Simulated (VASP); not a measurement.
# Si11C12 (a cell with a defect) in VASP: further runs

The runs below take Si11C12 (a cell with a defect) through single point, relaxation of the atoms, with PBEsol.

Everything below comes from runs of VASP 6.6.1. Logs are shortened: lines on timing, memory, paths and dates and some standing lists are left out, and cuts for length are marked.

## Step 1: The crystal as given

The cell holds a defect, 23 atoms: a = 9.245 Å, b = 6.163 Å, c = 6.163 Å, α = 60.00°, β = 60.00°, γ = 60.00°.

## Step 2: Single point, PBEsol, collinear spin, ferromagnetic start

Contents of INCAR:

```
  PREC = Accurate
  ENCUT = 450
  EDIFF = 1E-5
  ISMEAR = 0
  SIGMA = 0.03
  LREAL = Auto
  LASPH = T
  NELM = 120
  ALGO = Normal
  ISIF = 2
  LWAVE = F
  LCHARG = F
  ISPIN = 2
  MAGMOM = 0 0 0 0 0 0 0 0 0 0 0 0.75 0.75 0.75 0 0 0 0 0 0.75 0 0 0
  LORBIT = 11
  NUPDOWN = 3
  GGA = PS
  NELECT = 93.0
  KPAR = 4
```

Contents of KPOINTS:

```
Automatic mesh
0
Gamma
  2 3 3
```

Contents of POSCAR:

```
Si11C12
1.0
    0.0000000000      6.5370000000      6.5370000000
    4.3580000000      0.0000000000      4.3580000000
    4.3580000000      4.3580000000      0.0000000000
Si C
11 12
Direct
    0.0000000000      0.0000000000      0.5000000000
    0.0000000000      0.5000000000      0.0000000000
    0.0000000000      0.5000000000      0.5000000000
    0.3333330000      0.0000000000      0.0000000000
    0.3333330000      0.0000000000      0.5000000000
    0.3333330000      0.5000000000      0.0000000000
    0.3333330000      0.5000000000      0.5000000000
    0.6666670000      0.0000000000      0.0000000000
    0.6666670000      0.0000000000      0.5000000000
    0.6666670000      0.5000000000      0.0000000000
    0.6666670000      0.5000000000      0.5000000000
    0.0833333333      0.1250000000      0.1250000000
    0.0833333333      0.1250000000      0.6250000000
    0.0833333333      0.6250000000      0.1250000000
    0.0833333333      0.6250000000      0.6250000000
    0.4166663333      0.1250000000      0.1250000000
    0.4166663333      0.1250000000      0.6250000000
    0.4166663333      0.6250000000      0.1250000000
    0.4166663333      0.6250000000      0.6250000000
    0.7500003333      0.1250000000      0.1250000000
    0.7500003333      0.1250000000      0.6250000000
    0.7500003333      0.6250000000      0.1250000000
    0.7500003333      0.6250000000      0.6250000000
```

Potentials or basis: VASP PAW PBE potentials, release 64 (Si, C).

The run is started by

```bash
cat potpaw_PBE.64/Si/POTCAR potpaw_PBE.64/C/POTCAR > POTCAR
mpirun -np 4 vasp_std > vasp.out
```

OUTCAR:

```text
PREC = Accurate
   ENCUT = 450
   EDIFF = 1E-5
   ISMEAR = 0
   LREAL = Auto
   LASPH = T
   NELM = 120
   ISIF = 2
   ISPIN = 2
   LORBIT = 11
   NUPDOWN = 3
   GGA = PS
   NELECT = 93.0

 ion  position               nearest neighbor table
   1  0.000  0.000  0.500-  21 1.89  13 1.89  15 1.89  12 1.89   5 3.08   9 3.08   8 3.08  11 3.08
                             4 3.08   7 3.08   3 3.08   2 3.08   3 3.08   2 3.08
   2  0.000  0.500  0.000-  22 1.89  14 1.89  15 1.89  12 1.89   6 3.08  10 3.08   8 3.08  11 3.08
                             7 3.08   4 3.08   3 3.08   3 3.08   1 3.08   1 3.08
   3  0.000  0.500  0.500-  23 1.89  15 1.89  13 1.89  14 1.89   7 3.08  11 3.08  10 3.08   9 3.08
                             6 3.08   5 3.08   2 3.08   1 3.08   1 3.08   2 3.08
   4  0.333  0.000  0.000-  12 1.89  16 1.89  17 1.89  18 1.89   1 3.08   2 3.08   5 3.08   6 3.08
                             5 3.08   7 3.08   6 3.08   7 3.08   9 3.08  10 3.08   8 3.08
   5  0.333  0.000  0.500-  13 1.89  17 1.89  16 1.89  19 1.89   1 3.08   3 3.08   4 3.08   7 3.08
                             4 3.08   6 3.08   6 3.08   7 3.08   8 3.08  11 3.08   9 3.08
   6  0.333  0.500  0.000-  14 1.89  18 1.89  16 1.89  19 1.89   2 3.08   3 3.08   4 3.08   7 3.08
                             5 3.08   7 3.08   4 3.08   5 3.08  11 3.08   8 3.08  10 3.08
   7  0.333  0.500  0.500-  15 1.89  19 1.89  18 1.89  17 1.89   3 3.08   2 3.08   1 3.08   5 3.08
                             6 3.08   4 3.08   6 3.08   4 3.08   5 3.08  10 3.08   9 3.08  11 3.08
   8  0.667  0.000  0.000-  20 1.89  21 1.89  22 1.89  16 1.89   1 3.08   2 3.08   9 3.08   9 3.08
                            11 3.08  10 3.08  10 3.08  11 3.08   5 3.08   6 3.08   4 3.08
   9  0.667  0.000  0.500-  21 1.89  20 1.89  23 1.89  17 1.89   1 3.08   3 3.08  11 3.08   8 3.08
                            10 3.08   8 3.08  10 3.08  11 3.08   7 3.08   4 3.08   5 3.08
  10  0.667  0.500  0.000-  22 1.89  20 1.89  23 1.89  18 1.89   2 3.08   3 3.08  11 3.08   8 3.08
                             9 3.08  11 3.08   8 3.08   9 3.08   7 3.08   4 3.08   6 3.08
  11  0.667  0.500  0.500-  23 1.89  22 1.89  21 1.89  19 1.89   3 3.08   2 3.08   1 3.08   9 3.08
                             8 3.08  10 3.08  10 3.08   8 3.08   9 3.08   5 3.08   6 3.08   7 3.08
  12  0.083  0.125  0.125-   4 1.89   2 1.89   1 1.89
  13  0.083  0.125  0.625-   5 1.89   1 1.89   3 1.89
  14  0.083  0.625  0.125-   6 1.89   2 1.89   3 1.89
  15  0.083  0.625  0.625-   7 1.89   3 1.89   1 1.89   2 1.89
  16  0.417  0.125  0.125-   4 1.89   5 1.89   6 1.89   8 1.89
  17  0.417  0.125  0.625-   5 1.89   4 1.89   7 1.89   9 1.89
  18  0.417  0.625  0.125-   6 1.89   4 1.89   7 1.89  10 1.89
  19  0.417  0.625  0.625-   7 1.89   6 1.89   5 1.89  11 1.89
  20  0.750  0.125  0.125-   8 1.89   9 1.89  10 1.89
  21  0.750  0.125  0.625-   1 1.89   9 1.89   8 1.89  11 1.89
  22  0.750  0.625  0.125-   2 1.89  10 1.89   8 1.89  11 1.89
  23  0.750  0.625  0.625-   3 1.89  11 1.89  10 1.89   9 1.89

  LATTYP: Found a face centered orthorhombic cell.
 ALAT       =     6.1631427048
 B/A-ratio  =     1.7320508076
 C/A-ratio  =     2.4494897428

  Lattice vectors:

 A1 = (   0.0000000000,   6.5370000000,   6.5370000000)
 A2 = (  -4.3580000000,   2.1790000000,   6.5370000000)
 A3 = (   4.3580000000,   0.0000000000,   4.3580000000)

Analysis of symmetry for initial positions (statically):
=====================================================================
 Subroutine PRICEL returns:
 Original cell was already a primitive cell.

 Routine SETGRP: Setting up the symmetry group for a
 face centered orthorhombic supercell.

 Subroutine GETGRP returns: Found  2 space group operations
 (whereof  2 operations were pure point group operations)
 out of a pool of  8 trial point group operations.

The static configuration has the point symmetry C_1h.

Analysis of symmetry for dynamics (positions and initial velocities):
=====================================================================
[... 51 lines left out ...]
  ---------------------------------------------------
  free energy    TOTEN  =      -168.80880909 eV

  energy without entropy =     -168.80880909  energy(sigma->0) =     -168.80880909

 E-fermi :   7.2921     XC(G=0): -11.2955

 val. band max:        8.2934647527   @ k =   0.0000   0.0000   0.0000
 cond. band min:       7.5326521872   @ k =   0.0000  -0.3333   0.3333
 fundamental gap:     -0.7608125655
 Fermi energy:         8.4629206457

 spin component 1

 k-point     1 :       0.0000    0.0000    0.0000
  band No.  band energies     occupation
      1      -8.1372      1.00000
      2      -6.1470      1.00000
      3      -5.8207      1.00000
      4      -4.7362      1.00000
      5      -4.6503      1.00000
      6      -4.5396      1.00000
[... 477 lines left out ...]
     57      12.8686      0.00000
     58      13.1091      0.00000
 Fermi energy:         7.2920608150

 spin component 2

 k-point     1 :       0.0000    0.0000    0.0000
  band No.  band energies     occupation
      1      -8.0442      1.00000
      2      -6.0930      1.00000
      3      -5.6064      1.00000
      4      -4.6347      1.00000
      5      -4.5827      1.00000
      6      -4.4678      1.00000
[... 477 lines left out ...]
     57      13.0651      0.00000
     58      13.2567      0.00000
 [bands above 58 left out]

------------------------ aborting loop because EDIFF is reached ----------------------------------------

  FORCE on cell =-STRESS in cart. coord.  units (eV):
  Direction    XX          YY          ZZ          XY          YZ          ZX
  --------------------------------------------------------------------------------------
  -------------------------------------------------------------------------------------
  Total        8.2508135      8.6637993      8.6637993      0.3038949      0.0073791      0.3038954
  in kB       53.2383296     55.9031183     55.9031183      1.9608803      0.0476136      1.9608836
  external PRESSURE =      55.0148554 kB  Pullay stress =       0.0000000 kB

 VOLUME and BASIS-vectors are now :
 -----------------------------------------------------------------------------
  energy-cutoff  :      450.00
  volume of cell :      248.30
      direct lattice vectors                 reciprocal lattice vectors
     0.000000000  6.537000000  6.537000000    -0.076487685  0.076487685  0.076487685
     4.358000000  0.000000000  4.358000000     0.114731528 -0.114731528  0.114731528
     4.358000000  4.358000000  0.000000000     0.114731528  0.114731528 -0.114731528

 POSITION                                       TOTAL-FORCE (eV/Angst)
 -----------------------------------------------------------------------------------
      2.17900      2.17900      0.00000        -0.103612      0.126260      0.095882
      2.17900      0.00000      2.17900        -0.103612      0.095882      0.126260
      4.35800      2.17900      2.17900        -0.081023      0.102679      0.102679
      0.00000      2.17900      2.17900         0.135413     -0.788639     -0.788639
      2.17900      4.35800      2.17900         0.808823     -0.153542     -0.772140
      2.17900      2.17900      4.35800         0.808823     -0.772140     -0.153542
[... 15 lines left out ...]
      3.26850      5.44750      7.62650         0.138731     -0.297640     -0.150936
      5.44750      7.62650      7.62650         0.300258     -0.140055     -0.140055
 -----------------------------------------------------------------------------------
    total drift:                               -0.004504      0.000625      0.000625

  FREE ENERGIE OF THE ION-ELECTRON SYSTEM (eV)
  ---------------------------------------------------
  free  energy   TOTEN  =      -168.8088090871 eV

  energy  without entropy=     -168.8088090871  energy(sigma->0) =     -168.80880909

 total charge

# of ion       s       p       d       tot
------------------------------------------
    1        0.712   0.981   0.000   1.693
    2        0.712   0.981   0.000   1.693
    3        0.712   0.982   0.000   1.694
    4        0.714   0.982   0.000   1.696
    5        0.713   0.982   0.000   1.694
    6        0.713   0.982   0.000   1.694
[... 15 lines left out ...]
   22        0.837   1.709   0.000   2.546
   23        0.837   1.710   0.000   2.547
--------------------------------------------------
tot         17.977  30.683   0.000  48.660

 magnetization (x)

# of ion       s       p       d       tot
------------------------------------------
    1       -0.003  -0.003   0.000  -0.006
    2       -0.003  -0.003   0.000  -0.006
    3       -0.003  -0.004   0.000  -0.007
    4       -0.000   0.006   0.000   0.006
    5       -0.002  -0.001   0.000  -0.002
    6       -0.002  -0.001   0.000  -0.002
[... 15 lines left out ...]
   22        0.000   0.010   0.000   0.010
   23       -0.000   0.005   0.000   0.005
--------------------------------------------------
tot          0.156   1.386   0.000   1.543
```

Wall time 86 s (4 MPI ranks of Intel Xeon 6975P-C (Granite Rapids), shared host); peak memory 0.55 GiB.

What came out:

```
Free energy                                           : -168.8088 eV
Largest force                                         : 1.740 eV/Å
Net moment                                            : 3.00 μB per cell
Site moments                                          : Si -0.01, +0.01, -0.00; C +0.37, +0.36, +0.01, +0.08, +0.02, +0.31 μB
Valence electrons inside the program's atomic spheres : Si 1.69, 1.70; C 2.41, 2.55, 2.54
```

Forces in eV/Å, atoms in the order of the input:
```
Si  -0.104  0.126  0.096
Si  -0.104  0.096  0.126
Si  -0.081  0.103  0.103
Si   0.135 -0.789 -0.789
Si   0.809 -0.154 -0.772
Si   0.809 -0.772 -0.154
Si   0.178 -0.211 -0.211
Si  -0.128  0.876  0.876
Si  -0.768  0.026  0.789
Si  -0.768  0.789  0.026
Si  -0.153  0.136  0.136
C    0.842  0.879  0.879
C   -0.942 -0.787  0.918
C   -0.942  0.918 -0.787
C    0.015 -0.011 -0.011
C   -0.102  0.022  0.022
C   -0.024  0.078  0.121
C   -0.024  0.121  0.078
C   -0.235  0.143  0.143
C    1.010 -1.002 -1.002
C    0.139 -0.151 -0.298
C    0.139 -0.298 -0.151
C    0.300 -0.140 -0.140
```

Caveat: the k mesh is coarse (spacing up to 0.42 Å⁻¹), so the values aren't converged; the cell is charged against a uniform background, so pressure and absolute levels hang on convention; the cutoff is under 1.25 times the usual one of these potentials, so pressure, stress and relaxed cells hold a basis-set (Pulay) error; the PAW data sets were made with another functional, which shifts forces and pressure a little; the total moment is fixed, so each spin has its own Fermi level.

## Step 3: Single point, PBEsol, collinear spin, ferromagnetic start

Changes to INCAR since step 2:

```diff
@@ -13,5 +13,5 @@
   ISPIN = 2
-  MAGMOM = 0 0 0 0 0 0 0 0 0 0 0 0.75 0.75 0.75 0 0 0 0 0 0.75 0 0 0
+  MAGMOM = 0 0 0 0 0 0 0 0 0 0 0 0.25 0.25 0.25 0 0 0 0 0 0.25 0 0 0
   LORBIT = 11
-  NUPDOWN = 3
+  NUPDOWN = 1
   GGA = PS
```

KPOINTS is that of step 2.

POSCAR is that of step 2.

Potentials or basis: VASP PAW PBE potentials, release 64 (Si, C).

The run is started by

```bash
cat potpaw_PBE.64/Si/POTCAR potpaw_PBE.64/C/POTCAR > POTCAR
mpirun -np 4 vasp_std > vasp.out
```

Wall time 90 s (4 MPI ranks of Intel Xeon 6975P-C (Granite Rapids), shared host); peak memory 0.54 GiB.

It converged, with:

```yaml
Free_energy: -169.3529 eV
Largest_force: 1.785 eV/Å
Net_moment: 1.00 μB per cell
Site_moments: Si -0.00, +0.01, +0.00, -0.01; C +0.03, +0.07, +0.00, +0.02, +0.26 μB
Valence_electrons_inside_the_program's_atomic_spheres: Si 1.69, 1.70; C 2.40, 2.54, 2.55, 2.41
```

Forces on the atoms (eV/Å):
```
Si   0.034  0.024 -0.102
Si   0.034 -0.102  0.024
Si   0.065 -0.004 -0.004
Si   0.186 -0.684 -0.684
Si   0.671 -0.197 -0.633
Si   0.671 -0.633 -0.197
Si   0.144 -0.185 -0.185
Si  -0.045  0.906  0.906
Si  -0.823 -0.022  0.853
Si  -0.823  0.853 -0.022
Si  -0.185  0.145  0.145
C    0.825  0.877  0.877
C   -0.891 -0.810  0.872
C   -0.891  0.872 -0.810
C   -0.028  0.024  0.024
C   -0.287  0.233  0.233
C    0.024  0.062  0.042
C    0.024  0.042  0.062
C   -0.195  0.120  0.120
C    1.034 -1.030 -1.030
C    0.093 -0.129 -0.224
C    0.093 -0.224 -0.129
C    0.271 -0.139 -0.139
```

Caveat: the k mesh is coarse (spacing up to 0.42 Å⁻¹), so the values aren't converged; the cell is charged against a uniform background, so pressure and absolute levels hang on convention; the cutoff is under 1.25 times the usual one of these potentials, so pressure, stress and relaxed cells hold a basis-set (Pulay) error; the PAW data sets were made with another functional, which shifts forces and pressure a little; the total moment is fixed, so each spin has its own Fermi level.

## Step 4: Relaxation of the atoms, PBEsol, collinear spin, ferromagnetic start

Contents of INCAR:

```
PREC = Accurate
ENCUT = 450
EDIFF = 1E-5
ISMEAR = 0
SIGMA = 0.03
LREAL = Auto
LASPH = T
NELM = 120
ALGO = Normal
ISIF = 2
LWAVE = F
LCHARG = F
ISPIN = 2
MAGMOM = 0 0 0 0 0 0 0 0 0 0 0 0.75 0.75 0.75 0 0 0 0 0 0.75 0 0 0
LORBIT = 11
GGA = PS
IBRION = 2
NSW = 40
EDIFFG = -0.03
NELECT = 93.0
KPAR = 4
```

KPOINTS is that of step 3.

POSCAR is that of step 3.

The run is started by

```bash
cat potpaw_PBE.64/Si/POTCAR potpaw_PBE.64/C/POTCAR > POTCAR
mpirun -np 4 vasp_std > vasp.out
```

It took 12 min on 4 MPI ranks of Intel Xeon 6975P-C (Granite Rapids), shared host; peak memory 0.59 GiB.

It converged, with:

```yaml
Free_energy: -169.9190 eV
Energy_gained_by_relaxing: 24.6 meV/atom
Ionic_steps: 16
Largest_force_after_relaxing: 0.024 eV/Å
Band_gap_on_the_k_mesh: none (metal or under the smearing width)
Net_moment: 0.74 μB per cell
Site_moments: Si -0.00, +0.00; C +0.01, +0.09, +0.00, +0.02, +0.13 μB
Valence_electrons_inside_the_program's_atomic_spheres: Si 1.72, 1.70, 1.69; C 2.46, 2.55, 2.54, 2.50, 2.56
```

Forces in eV/Å, atoms in the order of the input:
```
Si  -0.002  0.009 -0.004
Si  -0.002 -0.004  0.009
Si  -0.005  0.005  0.005
Si  -0.013  0.009  0.009
Si   0.000  0.004  0.002
Si   0.000  0.002  0.004
Si  -0.007 -0.005 -0.005
Si   0.018  0.001  0.001
Si   0.005 -0.008 -0.004
Si   0.005 -0.004 -0.008
Si   0.015 -0.010 -0.010
C    0.003  0.002  0.002
C    0.002 -0.006 -0.002
C    0.002 -0.002 -0.006
C   -0.004  0.001  0.001
C    0.006  0.005  0.005
C   -0.015 -0.001  0.008
C   -0.015  0.008 -0.001
C    0.000 -0.004 -0.004
C   -0.006  0.016  0.016
C    0.005 -0.010  0.004
C    0.005  0.004 -0.010
C    0.004 -0.010 -0.010
```

The path:
```csv
step,energy change (eV),largest force (eV/Å),pressure (GPa)
1,0.0000,1.7856,5.00
2,-0.3325,1.0494,6.57
3,-0.3507,0.9600,6.23
4,-0.5037,0.4620,7.23
5,-0.5099,0.5309,7.49
6,-0.5497,0.2919,7.95
7,-0.5512,0.2169,7.87
8,-0.5604,0.1267,8.01
9,-0.5605,0.1450,8.03
10,-0.5636,0.0953,8.06
11,-0.5637,0.0912,8.06
12,-0.5652,0.0454,8.08
13,-0.5653,0.0459,8.08
14,-0.5657,0.0356,8.10
15,-0.5657,0.0378,8.10
16,-0.5660,0.0237,8.10
```

Final structure:
```cif
data_structure
_symmetry_space_group_name_H-M 'P 1'
_symmetry_Int_Tables_number 1
_cell_length_a 9.2447
_cell_length_b 6.1631
_cell_length_c 6.1631
_cell_angle_alpha 60.000
_cell_angle_beta 60.000
_cell_angle_gamma 60.000
_cell_volume 248.30
loop_
_atom_site_label
_atom_site_type_symbol
_atom_site_fract_x
_atom_site_fract_y
_atom_site_fract_z
_atom_site_occupancy
Si1 Si 0.99709 0.99935 0.50281 1
Si2 Si 0.99709 0.50281 0.99935 1
Si3 Si 0.99671 0.50240 0.50240 1
Si4 Si 0.33217 0.00105 0.00105 1
Si5 Si 0.33360 0.00110 0.49776 1
Si6 Si 0.33360 0.49776 0.00110 1
Si7 Si 0.33199 0.50025 0.50025 1
Si8 Si 0.67267 0.99898 0.99898 1
Si9 Si 0.66771 0.00164 0.49570 1
Si10 Si 0.66771 0.49570 0.00164 1
Si11 Si 0.66726 0.49939 0.49939 1
C1 C 0.09000 0.13866 0.13866 1
C2 C 0.09009 0.13702 0.59063 1
C3 C 0.09009 0.59063 0.13702 1
C4 C 0.08185 0.62563 0.62563 1
C5 C 0.42495 0.11971 0.11971 1
C6 C 0.41454 0.12528 0.62757 1
C7 C 0.41454 0.62757 0.12528 1
C8 C 0.41671 0.62462 0.62462 1
C9 C 0.73290 0.13428 0.13428 1
C10 C 0.74950 0.12478 0.62488 1
C11 C 0.74950 0.62488 0.12478 1
C12 C 0.74771 0.62650 0.62650 1
```

Levels at points of the mesh, in eV from the Fermi level:
Spin up:
| k point | band 44 | band 45 | band 46 | band 47 | band 48 | band 49 | band 50 | band 51 |
| --- | --- | --- | --- | --- | --- | --- | --- | --- |
| (0.00, 0.00, 0.00) | -1.32 | -1.32 | -0.35 | 0.38 | 0.51 | 0.70 | 1.63 | 1.63 |
| (0.50, 0.00, 0.00) | -1.43 | -1.40 | -0.82 | 0.42 | 0.49 | 0.69 | 0.69 | 1.63 |
Spin down:
```csv
k point,band 43,band 44,band 45,band 46,band 47,band 48,band 49,band 50
"(0.00, 0.00, 0.00)",-1.48,-1.29,-1.28,-0.05,0.61,0.73,0.74,1.65
"(0.50, 0.00, 0.00)",-1.81,-1.39,-1.36,-0.44,0.64,0.68,0.71,0.83
```

Caveat: the k mesh is coarse (spacing up to 0.42 Å⁻¹), so the values aren't converged; the cell is charged against a uniform background, so pressure and absolute levels hang on convention; the cutoff is under 1.25 times the usual one of these potentials, so pressure, stress and relaxed cells hold a basis-set (Pulay) error; the PAW data sets were made with another functional, which shifts forces and pressure a little.

## Step 5: The runs side by side

| task | fixed moment (μB) | cell | moment (μB) | largest force (eV/Å) |
| --- | --- | --- | --- | --- |
| single point | 3 | as given | 3.00 | 1.74 |
| single point | 1 | as given | 1.00 | 1.79 |
| relaxation of the atoms | - | atoms relaxed | 0.74 | 0.02 |

Alike in all rows: level PBEsol; potentials or basis VASP PAW PBE potentials, release 64 (Si, C); spin collinear, ferromagnetic start; k mesh 2 × 3 × 3; cutoff (eV) 450; smearing gaussian 0.03 eV; the mesh is coarse, so values aren't converged.

Caveats: all runs use coarse meshes; the cell is charged against a uniform background, so pressure and absolute levels hang on convention; the cutoff is under 1.25 times the usual one of these potentials, so pressure, stress and relaxed cells hold a basis-set (Pulay) error; the PAW data sets were made with another functional, which shifts forces and pressure a little; the total moment is fixed, so each spin has its own Fermi level (some runs).

Total energies depend on the potentials used, so only differences within one code and one set of settings carry meaning.
